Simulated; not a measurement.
Write the native input for the program that does the following.

```
Task                : single point
Functional          : PBE
Potentials or basis : built-in PAW
Cutoff              : 420 eV (not typed: the program's choice for these potentials)
k mesh              : 11 × 11 × 7
Occupations         : fermi-dirac, width 0.05 eV
Spin                : collinear spin, ferromagnetic start
Starting moments    : [0.6, 3.0] μB
```

The system is FeCu.

```xyz
2
Lattice="1.4383 -1.9879 0.0000 1.4383 1.9879 0.0000 0.0000 0.0000 4.1381" Properties=species:S:1:pos:R:3 pbc="T T T"
Cu    1.4383    0.0000    2.0691
Fe    0.0000    0.0000    0.0000
```

The cell comes from a database or a generator and needn't be the stable form of this composition.

One way to write it, as run:

input.yaml

```yaml
crystal:
  lattice:
    - [1.438272, -1.987934, 0.0]
    - [1.438272, 1.987934, 0.0]
    - [0.0, 0.0, 4.138135]
  atoms:
    - { symbol: Cu, position: [0.5, 0.5, 0.5], spin: 0.6 }
    - { symbol: Fe, position: [0.0, 0.0, 0.0], spin: 3.0 }
hamiltonian:
  xc: pbe
  pseudopotentials: { kind: paw }
magnetization:
  spin_polarized: true
kpoints:
  mp_grid: { grid: [11, 11, 7] }
scf:
  occupations: { method: fermi_dirac, width: 0.05 }
output:
  forces: true
  stress: true
  eigenvalues: true
```

Potentials or basis: built-in PAW.

Command:

```bash
$ dft run input.yaml --threads 2 --pin off --max-ram 5632MiB --backend cpu --events-out ev --progress --plain --runs-dir out
```

It gave:

```yaml
Pressure: 1.0 GPa
Band_gap_on_the_k_mesh: none (metal or under the smearing width)
Net_moment: 2.56 μB per cell
Absolute_moment: 2.80 μB per cell
Site_moments: Cu +0.09; Fe +2.51 μB
```

It took 8.7 s on 2 threads of Arm Neoverse V1, on a shared host, peak memory 0.42 GiB.
